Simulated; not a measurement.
**Pb: the effect of functional**

The system is Pb.

```xyz
2
Lattice="3.4330 0.0000 0.0000 -1.7165 2.9730 0.0000 0.0000 0.0000 5.5145" Properties=species:S:1:pos:R:3 pbc="T T T"
Pb    1.7165    0.9910    4.1358
Pb    0.0000    1.9820    1.3786
```

This isn't the form of Pb at room conditions, which is fcc.

The cell isn't the ideal one: volume scaled by 0.96.

Alike in all runs:

- Program: an electronic-structure code
- Task: single point
- Potentials or basis: all-electron LAPW, scalar-relativistic
- Cutoff: 167 eV (chosen from the basis error)
- Basis error allowed: 0.001 eV/atom
- k mesh: 9 × 9 × 5
- Occupations: fermi-dirac, width 0.05 eV
- Spin: no spin polarisation

| functional | pressure (GPa) |
| --- | --- |
| LDA | ? |
| PBEsol | 3.4 |
| r2SCAN | 5.4 |

What does the run with functional LDA give?

Pressure 1.6 GPa.

Cost: 3 timed runs behind this (inputs of 2 atoms) took 21 to 26 s of wall time each, on one thread of Intel Xeon at 2.5 GHz (Skylake/Cascade Lake). The hosts were shared with other jobs. The program was a development build.
